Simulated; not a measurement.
**Symmetry broken, then relaxed in GaAs**

Method: DFT PBEsol, scalar-relativistic, plane waves, PAW. Settings: plane waves to 420 eV, k-mesh 6×6×8 (Γ-centred), Gaussian smearing 0.05 eV. No spin polarisation. Energies are free energies at this smearing, counted from the undisturbed cell; pressure is positive in compression.

The starting cell (relaxed at this level):

```
Ga As
1.0
     0.00000   -2.82914   -2.82914
    -2.82914    0.00000   -2.82914
     2.82914    2.82914   -5.65828
Ga As
2 2
Direct
  0.00000 0.00000 0.00000
  0.50000 0.50000 0.50000
  0.37500 0.37500 0.87500
  0.87500 0.87500 0.37500
```

The atoms are displaced (Å, in the unstrained cell):

```csv
atom,ux,uy,uz
Ga1,-0.033,-0.041,-0.053
Ga2,0.098,0.124,0.160
As3,-0.033,-0.041,-0.053
As4,-0.033,-0.041,-0.053
```

Cell and atoms are then relaxed.

**Question.** Does the relaxation return to the undisturbed structure?

**Answer.** Yes (up to a choice of domain or origin): same space group and volume, and an energy 0.0 meV/atom from it. The disturbance itself cost 75.0 meV/atom. The final space group reads F-43m (tolerance 0.05 Å) and the volume changes by 0.07 %.

Final structure:

```xyz
4
Lattice="0.0003 -2.8315 -2.8316 -2.8316 0.0003 -2.8316 2.8245 2.8243 -5.6564" Properties=species:S:1:pos:R:3 pbc="T T T"
Ga    2.8234    2.8227   -5.6573
Ga   -0.0033   -0.0030   -5.6576
As    1.4098    1.4093   -7.0752
As   -1.4171   -1.4168   -7.0755
```

The relaxation, step by step (energy from the first step; small jumps at an unchanged geometry come where the plane waves are selected anew for the new cell):

```csv
step,ΔE (meV/atom),largest force component (eV/Å),pressure (GPa)
1,0.0,1.484,1.07
2,-71.2,0.227,0.88
3,-73.9,0.090,-0.51
4,-75.0,0.004,-0.02
5,-75.1,0.004,-0.02
```

Cost: 3 runs of about 5.3 core-minutes in all, on Intel Xeon Platinum 8259CL (Skylake/Cascade Lake) (shared hosts).